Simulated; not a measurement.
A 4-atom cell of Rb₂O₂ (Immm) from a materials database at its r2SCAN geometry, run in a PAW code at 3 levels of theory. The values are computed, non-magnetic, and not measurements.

The LDA input:
```yaml
crystal:
  lattice:
    - [-2.0899919707, 2.9939651947, 3.5319415075]
    - [2.0899919707, -2.9939651947, 3.5319415075]
    - [2.0899919707, 2.9939651947, -3.5319415075]
  atoms:
    - { symbol: Rb, position: [0.2562183682, 0.2562183682, 0.0] }
    - { symbol: Rb, position: [0.7437816318, 0.7437816318, 0.0] }
    - { symbol: O, position: [0.6257252107, 0.0, 0.6257252107] }
    - { symbol: O, position: [0.3742747893, 0.0, 0.3742747893] }
kpoints:
  mp_grid: { grid: [8, 8, 8] }
  band_path:
    path:
      - [0.0, 0.0, 0.0]
      - [0.5, 0.5, -0.5]
      - [0.3375391326, 0.6624608674, -0.3375391326]
      - [-0.3375391326, 0.3375391326, 0.3375391326]
      - [0.4296414277, -0.4296414277, 0.4296414277]
      - [0.5703585723, 0.4296414277, -0.4296414277]
      - [0.0, 0.5, 0.0]
      - [0.25, 0.25, 0.25]
      - [0.5, 0.0, 0.0]
      - [0.130208, -0.130208, 0.130208]
      - [0.0859282855, -0.0859282855, 0.0859282855]
    npoints: 1
hamiltonian:
  xc: lda
scf:
  occupations: { method: fixed }
  n_extra_bands: 5
output:
  forces: true
  stress: true
  eigenvalues: true
```

Main results, then, where recorded, the levels near the gap in eV from the Fermi energy (columns number the bands from 0), one row a point of the path (Γ, X, F₂, Σ₀, Y₀, U₀, R, W, S, Γ–Y₀ (0.30), Γ–Y₀ (0.20)):
```
Crystal: 4 atoms, lattice volume = 88.403 Å³
Symmetry: 8 space group operations
Space group: Immm (ITA 71)
```
```
Basis set: ecut = 420 eV, 1735 PW (Γ)
k-points: 95 of 512
SCF converged after 6 iterations
Free energy (F): -7451.273016 eV
Fermi energy:    5.529299 eV
--- Forces (eV/Å), atoms counted from 1 ---
  atom   1  Rb      0.00000      0.00000      0.11931
  atom   2  Rb      0.00000      0.00000    -0.11931
  atom   3  O       0.00000    -0.52692      0.00000
  atom   4  O       0.00000      0.52692      0.00000
--- Stress (GPa, compression-positive) ---
       -2.688214       0.000000       0.000000
        0.000000      -4.079325       0.000000
        0.000000       0.000000      -3.111570
  P = ⅓ Tr σ = -3.2930 GPa (-32.930 kbar)
```
```tsv
band_12	band_13	band_14	band_15	band_16	band_17
-3.821	-0.551	0.000	1.728	2.966	4.249
-3.502	-0.389	-0.234	2.603	3.743	4.378
-3.539	-0.449	-0.431	2.930	3.773	5.116
-3.539	-0.449	-0.431	2.930	3.773	5.116
-3.518	-0.404	-0.246	2.593	3.578	4.543
-3.518	-0.404	-0.246	2.593	3.578	4.543
-3.510	-0.604	-0.344	3.102	3.729	5.722
-3.490	-0.627	-0.622	3.370	3.798	4.814
-3.645	-0.370	-0.363	2.343	4.438	4.630
-3.774	-0.486	-0.131	1.608	3.677	4.608
-3.801	-0.521	-0.061	1.633	3.331	4.420
```

The LDA gap is indirect, 1.61 eV (Γ to Γ–Y₀ (0.29 of the way from Γ)), below the direct gap of 1.69 eV at Γ–Y₀ (0.20 of the way from Γ).

Task: Another run on the same cell gave
```
Basis set: ecut = 420 eV, 1735 PW (Γ)
k-points: 95 of 512
SCF converged after 9 iterations
Free energy (F): -7669.584686 eV
Fermi energy:    5.956998 eV
--- Forces (eV/Å), atoms counted from 1 ---
  atom   1  Rb      0.00000      0.00000    -0.02229
  atom   2  Rb      0.00000      0.00000      0.02229
  atom   3  O       0.00000      0.18973      0.00000
  atom   4  O       0.00000    -0.18973      0.00000
--- Stress (GPa, compression-positive) ---
        1.429312       0.000000       0.000000
        0.000000       1.775972       0.000000
        0.000000       0.000000       1.462064
  P = ⅓ Tr σ = 1.5558 GPa (15.558 kbar)
```
```tsv
band_24	band_25	band_26	band_27	band_28	band_29	band_30	band_31	band_32	band_33	band_34	band_35
-3.754	-3.754	-0.531	-0.531	0.000	0.000	2.007	2.007	3.116	3.116	4.431	4.431
-3.470	-3.470	-0.377	-0.377	-0.226	-0.226	2.847	2.847	3.907	3.907	4.620	4.620
-3.503	-3.503	-0.437	-0.437	-0.411	-0.411	3.158	3.158	3.933	3.933	5.352	5.352
-3.503	-3.503	-0.437	-0.437	-0.411	-0.411	3.158	3.158	3.933	3.933	5.352	5.352
-3.485	-3.485	-0.390	-0.390	-0.237	-0.237	2.838	2.838	3.755	3.755	4.784	4.784
-3.485	-3.485	-0.390	-0.390	-0.237	-0.237	2.838	2.838	3.755	3.755	4.784	4.784
-3.481	-3.481	-0.581	-0.581	-0.331	-0.331	3.332	3.332	3.887	3.887	5.929	5.929
-3.460	-3.460	-0.602	-0.602	-0.586	-0.586	3.554	3.554	3.999	3.999	4.993	4.993
-3.607	-3.607	-0.363	-0.363	-0.338	-0.338	2.564	2.564	4.629	4.629	4.867	4.867
-3.718	-3.718	-0.470	-0.470	-0.125	-0.125	1.865	1.865	3.861	3.861	4.786	4.786
-3.738	-3.738	-0.503	-0.503	-0.058	-0.058	1.897	1.897	3.502	3.502	4.599	4.599
```
Which level of theory and mesh gave it?

Result: It is PBE+SOC, on 8×8×8; the blocks that differ from the first input, but for the band path:
```yaml
hamiltonian:
  xc: pbe
scf:
  occupations: { method: fixed }
  n_extra_bands: 10
magnetization:
  noncollinear: true
  spin_orbit: true
```
With PBE+SOC the valence top lies at Γ and the conduction bottom at Γ–Y₀ (0.30 of the way from Γ), 1.87 eV higher; the smallest vertical gap, at Γ–Y₀ (0.20 of the way from Γ), is 1.95 eV. With the atoms held, the mean pressure is +1.56 GPa (compression positive).

Task: Another run on the same cell gave
```
Basis set: ecut = 500 eV, 2233 PW (Γ)
k-points: 95 of 512
SCF converged after 6 iterations
Free energy (F): -7692.459812 eV
Fermi energy:    5.641141 eV
--- Forces (eV/Å), atoms counted from 1 ---
  atom   1  Rb      0.00000      0.00000      0.00107
  atom   2  Rb      0.00000      0.00000    -0.00107
  atom   3  O       0.00000      0.00213      0.00000
  atom   4  O       0.00000    -0.00213      0.00000
--- Stress (GPa, compression-positive) ---
       -0.012322       0.000000       0.000000
        0.000000       0.024004       0.000000
        0.000000       0.000000      -0.020619
  P = ⅓ Tr σ = -0.0030 GPa (-0.030 kbar)
```
```tsv
band_12	band_13	band_14	band_15	band_16	band_17
-3.883	-0.525	0.000	2.396	3.628	4.933
-3.583	-0.378	-0.238	3.111	4.535	5.161
-3.607	-0.435	-0.414	3.392	4.568	5.918
-3.607	-0.435	-0.414	3.392	4.568	5.918
-3.598	-0.389	-0.249	3.113	4.353	5.325
-3.598	-0.389	-0.249	3.113	4.353	5.325
-3.602	-0.582	-0.327	3.577	4.519	6.445
-3.579	-0.598	-0.571	4.186	4.218	5.459
-3.722	-0.361	-0.336	2.914	5.175	5.380
-3.842	-0.467	-0.123	2.255	4.393	5.300
-3.868	-0.498	-0.057	2.288	4.024	5.107
```
Which level of theory and mesh gave it?

Result: It is r2SCAN, on 8×8×8; the blocks that differ from the first input, but for the band path:
```yaml
hamiltonian:
  xc: r2scan
```
r2SCAN gives an indirect gap of 2.25 eV, from Γ to Γ–Y₀ (0.30 of the way from Γ); the least direct gap is 2.34 eV at Γ–Y₀ (0.20 of the way from Γ). The mean stress is close to zero (0.00 GPa).

Totals of different functionals, or with and without spin-orbit coupling, can't be compared.

Only the levels marked +SOC include spin-orbit coupling.

Cost: 6 timed runs behind this (inputs of 4 atoms) took 4.3 to 35 s of wall time each (median 18 s), on 2 threads of Intel Xeon Platinum 8488C (Sapphire Rapids). For example: LDA single point, 4.3 s; PBE band structure, 7.2 s; r2SCAN single point, 13 s; PBE relaxation, 22 s; r2SCAN relaxation, 35 s. Launch command: `dft run input.yaml --threads 2 --pin off --max-ram 2211MiB --backend cpu --events-out ev --progress --plain --runs-dir out`. Each time covers all that its run computed. The hosts were shared, so the times are rough. The program was a development build.
